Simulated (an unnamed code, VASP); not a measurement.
Given: the input of a run of VASP 6.6.1 on MgSn.

Contents of INCAR:

```
SYSTEM = MgSn
PREC     = Accurate       ! precision mode
ENCUT    = 520            ! plane-wave cutoff, eV
EDIFF    = 1E-7           ! SCF threshold, eV
ISMEAR   = -1             ! smearing method
SIGMA    = 0.05           ! smearing width, eV
LREAL    = .FALSE.        ! projectors in reciprocal space
LASPH    = .TRUE.         ! aspherical terms in the spheres
NELM     = 60             ! most SCF steps
ALGO     = Normal         ! electronic algorithm
ISIF     = 2              ! what is computed and relaxed
LWAVE    = .FALSE.        ! write WAVECAR
LCHARG   = .FALSE.        ! write CHGCAR
GGA      = PE             ! functional
NBANDS   = 15             ! bands
```

Contents of KPOINTS:

```
Automatic mesh
0
G
  8 8 8
  0 0 0
```

File POSCAR:

```
MgSn
1.0
    0.0000000000      3.0362330619      3.0362330619
    3.0362330619      0.0000000000      3.0362330619
    3.0362330619      3.0362330619      0.0000000000
Sn Mg
1 1
Direct
    0.5000000000      0.5000000000      0.5000000000
    0.0000000000      0.0000000000      0.0000000000
```

Potentials or basis: VASP PAW PBE potentials, release 64 (Sn_d, Mg).

Run with:

```sh
$ cat potpaw_PBE.64/Sn_d/POTCAR potpaw_PBE.64/Mg/POTCAR > POTCAR
$ mpirun -np 1 vasp_std > vasp.out
```

Question: Set up the same calculation for the unnamed code. Potentials there: unnamed-code PAW.

Answer: As run (the cutoff follows the program's own potentials):

The input input.yaml:

```yaml
crystal:
  lattice:
    - [0.0, 3.0362330619, 3.0362330619]
    - [3.0362330619, 0.0, 3.0362330619]
    - [3.0362330619, 3.0362330619, 0.0]
  atoms:
    - { symbol: Sn, position: [0.5, 0.5, 0.5] }
    - { symbol: Mg, position: [0.0, 0.0, 0.0] }
hamiltonian:
  xc: pbe
  pseudopotentials: { kind: paw }
kpoints:
  mp_grid: { grid: [8, 8, 8] }
scf:
  occupations: { method: fermi_dirac, width: 0.05 }
output:
  forces: true
  stress: true
  eigenvalues: true
```

Potentials or basis: unnamed-code PAW.

Launch:

```bash
$ dft run input.yaml --threads 2 --pin off --max-ram 5120MiB --backend cpu --events-out ev --progress --plain --runs-dir out
```

Both were run:

|  | VASP | unnamed code | unnamed code less VASP |
| --- | --- | --- | --- |
| gap on the k mesh at the Fermi level (eV) | none | none | - |
| pressure (GPa) | -1.5 | -1.4 | +0.11 |

A gap of «none» marks a metal or a gap that the smearing closes. The two sets of potentials don't hold the same shells in valence.

Run times:

|  | VASP | unnamed code |
| --- | --- | --- |
| wall time | not given | 0.69 s |
| run on | 1 core | 2 threads |
| processor | AMD EPYC 9R45 (Zen 5) | Arm Neoverse V2 |
| launch command | `mpirun -np 1 vasp_std > vasp.out` | `dft run input.yaml --threads 2 --pin off --max-ram 5120MiB --backend cpu --events-out ev --progress --plain --runs-dir out` |

Each time is that of a single run on a host shared with other jobs, which can slow it. A run may also have computed things that aren't shown. The unnamed code was a development build.
